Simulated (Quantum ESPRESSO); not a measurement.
# MnPt3 (Pm-3m) in Quantum ESPRESSO: notebook

One crystal, MnPt3, is run at these levels: PBEsol, LDA; tasks: band structure, single point, equation of state.

Everything below comes from runs of Quantum ESPRESSO 7.5. Logs are shortened: lines on timing, memory, paths and dates and some standing lists are left out, and cuts for length are marked.

## (1) The crystal as given

It takes space group Pm-3m (No. 221, cubic). The conventional cell has a = 3.900 Å, b = 3.900 Å, c = 3.900 Å, α = 90.00°, β = 90.00°, γ = 90.00°. Around Pt (site symmetry 4/mmm) lie 8 Pt at 2.76 Å and 4 Mn at 2.76 Å. Mn (site symmetry m-3m) is surrounded by 12 Pt at 2.76 Å.

## (2) Band structure, PBEsol, collinear spin, ferromagnetic start

The input, pw.in:

```
&CONTROL
  calculation = 'scf'
  prefix = 'pwscf'
  outdir = './tmp'
  pseudo_dir = './pseudo'
  tprnfor = .true.
  tstress = .true.
  disk_io = 'low'
/
&SYSTEM
  ibrav = 0
  nat = 4
  ntyp = 2
  ecutwfc = 45
  ecutrho = 360
  nbnd = 45
  occupations = 'smearing'
  smearing = 'fd'
  degauss = 0.00367493
  nspin = 2
  starting_magnetization(1) = 0
  starting_magnetization(2) = 0.2667
/
&ELECTRONS
  conv_thr = 8d-10
  electron_maxstep = 120
  mixing_beta = 0.3
/
ATOMIC_SPECIES
Pt   195.0840 pt_pbesol_v1.4.uspp.F.UPF
Mn    54.9380 mn_pbesol_v1.5.uspp.F.UPF
CELL_PARAMETERS angstrom
   3.9000000000    0.0000000000    0.0000000000
   0.0000000000    3.9000000000    0.0000000000
   0.0000000000    0.0000000000    3.9000000000
ATOMIC_POSITIONS crystal
Pt     0.5000000000    0.5000000000    0.0000000000
Pt     0.5000000000    0.0000000000    0.5000000000
Pt     0.0000000000    0.5000000000    0.5000000000
Mn     0.0000000000    0.0000000000    0.0000000000
K_POINTS automatic
7 7 7 0 0 0
```

The input, bands.in:

```
&CONTROL
  calculation = 'bands'
  prefix = 'pwscf'
  outdir = './tmp'
  pseudo_dir = './pseudo'
  disk_io = 'low'
  verbosity = 'high'
/
&SYSTEM
  ibrav = 0
  nat = 4
  ntyp = 2
  ecutwfc = 45
  ecutrho = 360
  nbnd = 45
  occupations = 'smearing'
  smearing = 'fd'
  degauss = 0.00367493
  nspin = 2
  starting_magnetization(1) = 0
  starting_magnetization(2) = 0.2667
/
&ELECTRONS
  conv_thr = 1d-08
  electron_maxstep = 120
  mixing_beta = 0.3
  diago_full_acc = .true.
  startingwfc = 'random'
/
ATOMIC_SPECIES
Pt   195.0840 pt_pbesol_v1.4.uspp.F.UPF
Mn    54.9380 mn_pbesol_v1.5.uspp.F.UPF
CELL_PARAMETERS angstrom
   3.9000000000    0.0000000000    0.0000000000
   0.0000000000    3.9000000000    0.0000000000
   0.0000000000    0.0000000000    3.9000000000
ATOMIC_POSITIONS crystal
Pt     0.5000000000    0.5000000000    0.0000000000
Pt     0.5000000000    0.0000000000    0.5000000000
Pt     0.0000000000    0.5000000000    0.5000000000
Mn     0.0000000000    0.0000000000    0.0000000000
K_POINTS crystal
60
 0.0000000000  0.0000000000  0.0000000000 1
 0.0000000000  0.0714285714  0.0000000000 1
 0.0000000000  0.1428571429  0.0000000000 1
 0.0000000000  0.2142857143  0.0000000000 1
 0.0000000000  0.2857142857  0.0000000000 1
 0.0000000000  0.3571428571  0.0000000000 1
 0.0000000000  0.4285714286  0.0000000000 1
 0.0000000000  0.5000000000  0.0000000000 1
 0.0714285714  0.5000000000  0.0000000000 1
 0.1428571429  0.5000000000  0.0000000000 1
 0.2142857143  0.5000000000  0.0000000000 1
 0.2857142857  0.5000000000  0.0000000000 1
 0.3571428571  0.5000000000  0.0000000000 1
 0.4285714286  0.5000000000  0.0000000000 1
 0.5000000000  0.5000000000  0.0000000000 1
 0.4545454545  0.4545454545  0.0000000000 1
 0.4090909091  0.4090909091  0.0000000000 1
 0.3636363636  0.3636363636  0.0000000000 1
 0.3181818182  0.3181818182  0.0000000000 1
 0.2727272727  0.2727272727  0.0000000000 1
 0.2272727273  0.2272727273  0.0000000000 1
 0.1818181818  0.1818181818  0.0000000000 1
 0.1363636364  0.1363636364  0.0000000000 1
 0.0909090909  0.0909090909  0.0000000000 1
 0.0454545455  0.0454545455  0.0000000000 1
 0.0000000000  0.0000000000  0.0000000000 1
 0.0357142857  0.0357142857  0.0357142857 1
 0.0714285714  0.0714285714  0.0714285714 1
 0.1071428571  0.1071428571  0.1071428571 1
 0.1428571429  0.1428571429  0.1428571429 1
 0.1785714286  0.1785714286  0.1785714286 1
 0.2142857143  0.2142857143  0.2142857143 1
 0.2500000000  0.2500000000  0.2500000000 1
 0.2857142857  0.2857142857  0.2857142857 1
 0.3214285714  0.3214285714  0.3214285714 1
 0.3571428571  0.3571428571  0.3571428571 1
 0.3928571429  0.3928571429  0.3928571429 1
 0.4285714286  0.4285714286  0.4285714286 1
 0.4642857143  0.4642857143  0.4642857143 1
 0.5000000000  0.5000000000  0.5000000000 1
 0.4545454545  0.5000000000  0.4545454545 1
 0.4090909091  0.5000000000  0.4090909091 1
 0.3636363636  0.5000000000  0.3636363636 1
 0.3181818182  0.5000000000  0.3181818182 1
 0.2727272727  0.5000000000  0.2727272727 1
 0.2272727273  0.5000000000  0.2272727273 1
 0.1818181818  0.5000000000  0.1818181818 1
 0.1363636364  0.5000000000  0.1363636364 1
 0.0909090909  0.5000000000  0.0909090909 1
 0.0454545455  0.5000000000  0.0454545455 1
 0.0000000000  0.5000000000  0.0000000000 1
 0.5000000000  0.5000000000  0.0000000000 1
 0.5000000000  0.5000000000  0.0625000000 1
 0.5000000000  0.5000000000  0.1250000000 1
 0.5000000000  0.5000000000  0.1875000000 1
 0.5000000000  0.5000000000  0.2500000000 1
 0.5000000000  0.5000000000  0.3125000000 1
 0.5000000000  0.5000000000  0.3750000000 1
 0.5000000000  0.5000000000  0.4375000000 1
 0.5000000000  0.5000000000  0.5000000000 1
```

Potentials or basis: GBRV 1.5 PBEsol.

The run is started by

```
$ OMP_NUM_THREADS=1 mpirun -n 2 pw.x -nk 2 -in pw.in > pw.out
$ OMP_NUM_THREADS=1 mpirun -n 2 pw.x -nk 2 -in bands.in > bands.out
```

pw.out:

```text
This program is part of the open-source Quantum ESPRESSO suite
     for quantum simulation of materials; please cite
         "P. Giannozzi et al., J. Phys.:Condens. Matter 21 395502 (2009);
         "P. Giannozzi et al., J. Phys.:Condens. Matter 29 465901 (2017);
         "P. Giannozzi et al., J. Chem. Phys. 152 154105 (2020);
     in publications or presentations arising from this work. More details at

     Message from routine setup:
     using ibrav=0 with symmetry is DISCOURAGED, use correct ibrav instead

     K-points division:     npool     =       2
     Subspace diagonalization in iterative solution of the eigenvalue problem:
     a serial algorithm will be used

     G-vector sticks info
     --------------------
     sticks:   dense  smooth     PW     G-vecs:    dense   smooth      PW
     Sum        1565     777    241                46297    16279    2721

     Using Slab Decomposition

     bravais-lattice index     =            0
     lattice parameter (alat)  =       7.3699  a.u.
     unit-cell volume          =     400.3045 (a.u.)^3
     number of atoms/cell      =            4
     number of atomic types    =            2
     number of electrons       =        63.00
     number of Kohn-Sham states=           45
     kinetic-energy cutoff     =      45.0000  Ry
     charge density cutoff     =     360.0000  Ry
     scf convergence threshold =      8.0E-10
     mixing beta               =       0.3000
     number of iterations used =            8  plain     mixing
     Exchange-correlation= SLA  PW   PSX  PSC
                           (   1   4  10   8   0   0   0)

     celldm(1)=   7.369932  celldm(2)=   0.000000  celldm(3)=   0.000000
     celldm(4)=   0.000000  celldm(5)=   0.000000  celldm(6)=   0.000000

     crystal axes: (cart. coord. in units of alat)
               a(1) = (   1.000000   0.000000   0.000000 )
               a(2) = (   0.000000   1.000000   0.000000 )
               a(3) = (   0.000000   0.000000   1.000000 )

     reciprocal axes: (cart. coord. in units 2 pi/alat)
               b(1) = (  1.000000  0.000000  0.000000 )
               b(2) = (  0.000000  1.000000  0.000000 )
               b(3) = (  0.000000  0.000000  1.000000 )

     PseudoPot. # 1 for Pt read from file:
     pt_pbesol_v1.4.uspp.F.UPF
     Pseudo is Ultrasoft + core correction, Zval = 16.0
     Generated by new atomic code, or converted to UPF format
     Using radial grid of  985 points,  6 beta functions with:
                l(1) =   0
                l(2) =   0
                l(3) =   1
                l(4) =   1
                l(5) =   2
                l(6) =   2
     Q(r) pseudized with  8 coefficients,  rinner =    1.300   1.300   1.300
                                                       1.300   1.300

     PseudoPot. # 2 for Mn read from file:
     mn_pbesol_v1.5.uspp.F.UPF
     Pseudo is Ultrasoft + core correction, Zval = 15.0
     Generated by new atomic code, or converted to UPF format
     Using radial grid of  859 points,  6 beta functions with:
                l(1) =   0
                l(2) =   0
                l(3) =   1
                l(4) =   1
                l(5) =   2
                l(6) =   2
     Q(r) pseudized with  8 coefficients,  rinner =    0.950   0.950   0.950
                                                       0.950   0.950

     atomic species   valence    mass     pseudopotential
     Pt               16.00   195.08400     Pt( 1.00)
     Mn               15.00    54.93800     Mn( 1.00)

     Starting magnetic structure
     atomic species   magnetization
     Pt              0.000
     Mn              0.267

     48 Sym. Ops., with inversion, found

   Cartesian axes

     site n.     atom                  positions (alat units)
         1        Pt     tau(   1) = (   0.5000000   0.5000000   0.0000000  )
         2        Pt     tau(   2) = (   0.5000000   0.0000000   0.5000000  )
         3        Pt     tau(   3) = (   0.0000000   0.5000000   0.5000000  )
         4        Mn     tau(   4) = (   0.0000000   0.0000000   0.0000000  )

     number of k points=    20  Fermi-Dirac smearing, width (Ry)=  0.0037
                       cart. coord. in units 2pi/alat
        k(    1) = (   0.0000000   0.0000000   0.0000000), wk =   0.0029155
        k(    2) = (   0.0000000   0.0000000   0.1428571), wk =   0.0174927
        k(    3) = (   0.0000000   0.0000000   0.2857143), wk =   0.0174927
        k(    4) = (   0.0000000   0.0000000   0.4285714), wk =   0.0174927
        k(    5) = (   0.0000000   0.1428571   0.1428571), wk =   0.0349854
        k(    6) = (   0.0000000   0.1428571   0.2857143), wk =   0.0699708
[... 12 lines left out ...]
        k(   19) = (   0.2857143   0.4285714   0.4285714), wk =   0.0699708
        k(   20) = (   0.4285714   0.4285714   0.4285714), wk =   0.0233236

     Dense  grid:    46297 G-vectors     FFT dimensions: (  45,  45,  45)

     Smooth grid:    16279 G-vectors     FFT dimensions: (  32,  32,  32)

     Check: negative core charge=   -0.000005
     Generating pointlists ...
     new r_m :   0.2917 (alat units)  2.1497 (a.u.) for type    1
     new r_m :   0.2917 (alat units)  2.1497 (a.u.) for type    2

     Initial potential from superposition of free atoms

     starting charge      60.9999, renormalised to      63.0000

     negative rho (up, down):  2.780E-01 2.782E-01
     Starting wfcs are   49 randomized atomic wfcs

     Self-consistent Calculation

     iteration #  1     ecut=    45.00 Ry     beta= 0.30
     Davidson diagonalization with overlap
     ethr =  1.00E-02,  avg # of iterations =  3.8

     negative rho (up, down):  2.650E-01 2.634E-01

     total energy              =    -842.28968303 Ry
     estimated scf accuracy    <       4.28600743 Ry

     total magnetization       =     3.81 Bohr mag/cell
     absolute magnetization    =     3.86 Bohr mag/cell
[... 169 lines left out ...]
     iteration # 16     ecut=    45.00 Ry     beta= 0.30
     Davidson diagonalization with overlap
     ethr =  3.46E-12,  avg # of iterations =  1.5

     negative rho (up, down):  2.583E-01 2.535E-01

     Magnetic moment per site  (integrated on atomic sphere of radius R)
     atom   1 (R=0.292)  charge= 14.0293  magn=  0.1498
     atom   2 (R=0.292)  charge= 14.0293  magn=  0.1498
     atom   3 (R=0.292)  charge= 14.0293  magn=  0.1498
     atom   4 (R=0.292)  charge= 13.6805  magn=  3.7526

     End of self-consistent calculation

 ------ SPIN UP ------------

          k = 0.0000 0.0000 0.0000 (  2007 PWs)   bands (ev):

   -60.1894 -32.3499 -32.3499 -32.3499 -32.1111 -32.1111 -32.1111 -32.0122
   -32.0122 -32.0122 -29.0369 -29.0369 -29.0369  10.7919  13.6356  14.2436
    14.2436  14.4500  14.4500  14.4500  17.2763  17.2763  17.2763  19.0321
    19.0321  20.2485  20.2485  20.4358  20.4358  20.4358  20.7378  21.1891
    21.1891  21.1891  22.3249  22.3249  22.3249  28.9566  28.9566  30.7305
    31.5971  31.5971  31.5971  32.6947  32.6947

          k = 0.0000 0.0000 0.1429 (  2032 PWs)   bands (ev):
[... 163 lines left out ...]
   -60.1892 -32.4713 -32.2796 -32.2788 -32.2788 -32.0660 -32.0660 -32.0022
   -32.0022 -32.0011 -29.0379 -29.0369 -29.0369  13.7332  13.9208  13.9208
    13.9755  16.7167  16.7167  16.9185  17.0463  17.2836  17.2836  17.5849
    17.5849  18.9829  18.9829  19.0638  19.2776  20.1697  20.1697  20.3101
    20.3101  20.7563  21.3187  21.5785  21.5785  26.0110  26.0110  26.7357
    28.1636  35.6481  35.7330  35.7714  35.7714

 ------ SPIN DOWN ----------

          k = 0.0000 0.0000 0.0000 (  2007 PWs)   bands (ev):

   -55.9492 -32.2218 -32.2218 -32.2218 -31.9782 -31.9782 -31.9782 -31.8815
   -31.8815 -31.8815 -24.9016 -24.9016 -24.9016  10.9288  13.7727  14.6240
    14.6240  14.6958  14.6958  14.6958  17.9624  17.9624  17.9624  19.6996
    19.6996  20.8732  21.3338  21.3338  21.3338  22.5546  22.5546  22.5546
    22.8539  22.8539  23.2750  23.2750  23.2750  29.4061  29.4061  31.7880
    32.0848  32.0848  32.0848  32.7086  32.7086

          k = 0.0000 0.0000 0.1429 (  2032 PWs)   bands (ev):
[... 163 lines left out ...]
   -55.9490 -32.3486 -32.1454 -32.1443 -32.1443 -31.9410 -31.9410 -31.8688
   -31.8688 -31.8676 -24.9035 -24.9028 -24.9028  13.9252  14.1342  14.1342
    14.2703  16.8150  16.8150  17.0134  17.5255  17.9085  17.9085  18.5375
    18.5375  19.3455  19.5190  19.5190  20.2220  20.8944  21.5241  21.5241
    22.5574  22.5574  23.0361  23.1166  23.1166  26.6583  26.6583  27.3131
    29.2239  35.6636  35.7782  35.8475  35.8475

     the Fermi energy is    20.6489 ev

!    total energy              =    -842.83574785 Ry
     estimated scf accuracy    <          2.9E-10 Ry
     smearing contrib. (-TS)   =      -0.00173508 Ry
     internal energy E=F+TS    =    -842.83401277 Ry

     The total energy is F=E-TS. E is the sum of the following terms:
     one-electron contribution =    -158.24244831 Ry
     hartree contribution      =     129.35971140 Ry
     xc contribution           =    -196.43939850 Ry
     ewald contribution        =    -617.51187736 Ry

     total magnetization       =     4.22 Bohr mag/cell
     absolute magnetization    =     4.45 Bohr mag/cell

     convergence has been achieved in  16 iterations

     negative rho (up, down):  2.583E-01 2.535E-01

     Forces acting on atoms (cartesian axes, Ry/au):

     atom    1 type  1   force =     0.00000000    0.00000000    0.00000000
     atom    2 type  1   force =     0.00000000    0.00000000    0.00000000
     atom    3 type  1   force =     0.00000000    0.00000000    0.00000000
     atom    4 type  2   force =     0.00000000    0.00000000    0.00000000

     Total force =     0.000000     Total SCF correction =     0.000000

     Computing stress (Cartesian axis) and pressure

     negative rho (up, down):  2.583E-01 2.535E-01
          total   stress  (Ry/bohr**3)                   (kbar)     P=      -56.97
  -0.00038729   0.00000000   0.00000000          -56.97        0.00        0.00
   0.00000000  -0.00038729   0.00000000            0.00      -56.97        0.00
   0.00000000   0.00000000  -0.00038729            0.00        0.00      -56.97

=------------------------------------------------------------------------------=
   JOB DONE.
=------------------------------------------------------------------------------=
```

Wall time 2.4 min (2 MPI ranks of Intel Xeon at 2.70GHz, shared host); peak memory 0.36 GiB.

Results:

```yaml
Free_energy: -11467.3645 eV
Pressure: -5.7 GPa
Band_gap_on_the_k_mesh: none (metal or under the smearing width)
Net_moment: 4.22 μB per cell
Absolute_moment: 4.45 μB per cell
Site_moments: Pt +0.15; Mn +3.75 μB
Valence_electrons_inside_the_program's_atomic_spheres: Pt 14.03; Mn 13.68
```

Levels at the corners of the path, in eV from the Fermi level:
Spin up:
| point | band 30 | band 31 | band 32 | band 33 | band 34 | band 35 | band 36 | band 37 |
| --- | --- | --- | --- | --- | --- | --- | --- | --- |
| Γ | -0.21 | 0.09 | 0.54 | 0.54 | 0.54 | 1.68 | 1.68 | 1.68 |
| X | -1.92 | -1.82 | -1.15 | -0.80 | -0.23 | 0.54 | 7.49 | 7.50 |
| M | -1.75 | -1.67 | -1.67 | -1.56 | 0.69 | 1.51 | 1.92 | 1.92 |
| Γ | -0.21 | 0.09 | 0.54 | 0.54 | 0.54 | 1.68 | 1.68 | 1.68 |
| R | -0.46 | -0.46 | -0.41 | -0.39 | -0.39 | 0.10 | 0.10 | 0.10 |
| X | -1.92 | -1.82 | -1.15 | -0.80 | -0.23 | 0.54 | 7.49 | 7.50 |
| M | -1.75 | -1.67 | -1.67 | -1.56 | 0.69 | 1.51 | 1.92 | 1.92 |
| R | -0.46 | -0.46 | -0.41 | -0.39 | -0.39 | 0.10 | 0.10 | 0.10 |
Spin down:
```
point  band 27  band 28  band 29  band 30  band 31  band 32
    Γ     0.68     0.68     0.68     1.91     1.91     1.91
    X    -1.97    -1.83    -0.69     0.69     0.93     0.93
    M    -2.44    -1.63    -1.46    -1.22     1.26     1.26
    Γ     0.68     0.68     0.68     1.91     1.91     1.91
    R    -0.38    -0.38    -0.38     0.23     0.23     0.23
    X    -1.97    -1.83    -0.69     0.69     0.93     0.93
    M    -2.44    -1.63    -1.46    -1.22     1.26     1.26
    R    -0.38    -0.38    -0.38     0.23     0.23     0.23
```

Caveat: spin-orbit coupling is left out, which moves the levels of the heavy elements.

(Part 1 of 2 ends here.)
